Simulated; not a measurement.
# WTe₂ films: biaxial stress and wafer bow

Plane-wave DFT, PBE+D3(BJ), scalar-relativistic PAW potentials, cutoff 420 eV, no spin-orbit coupling; no spin polarisation. WTe₂ in space group P6_3/mmc, a structure that wasn't matched to a measured phase, strained equally along a and b of the conventional cell, with c and the atoms relaxed within the symmetry (a film with c along the normal). Stress is the in-plane mean, tension positive.

| strain (%) | stress (GPa) | E − E(0) (meV/atom) |
| --- | --- | --- |
| -4.5 | -8.80 | 55.1 |
| -3.0 | -5.46 | 23.5 |
| -1.5 | -2.56 | 5.7 |
| +0.0 | 0.00 | 0.0 |
| +1.5 | 2.27 | 5.3 |
| +3.0 | 4.32 | 20.6 |
| +4.5 | ? | 45.0 |

Q: Fit the stress, get the biaxial modulus and predict the missing row.

A: A parabola through the given rows is σ = 0.03 + 1.633 ε -0.0712 ε² GPa (ε in %), so M = dσ/dε = 163 GPa at zero. It predicts 5.94 GPa at +4.5 %; the run gave 6.17 GPa. The miss is 0.23 GPa, so the fit holds even one step beyond its range. The negative square term means that the film is stiffer in compression than in tension. The energies check it: E/V = Mε² at small strain, and a cubic fit with V = 24.30 Å³/atom gives M = 163 GPa, in agreement.

Q: How much does a 100 nm film at +0.5 % strain bow a 300 mm Si(001) wafer 775 μm thick?

A: The fit, without its small constant, gives σ = 0.80 GPa. Stoney's formula, κ = 6σt_f/(M_s t_s²) with M_s = 180.5 GPa for Si(001) (literature), gives |κ| = 4.43×10⁻³ m⁻¹ and a bow κr²/2 = 49.8 μm at r = 150 mm, with the film side concave (tension pulls the edges up). This assumes a single-crystal or fully textured, unrelaxed film at 0 K.

Cost: about 5 core-minutes for the runs cited, on Intel Xeon Platinum 8375C (Ice Lake) (shared hosts).

This form isn't the usual stable structure of the compound.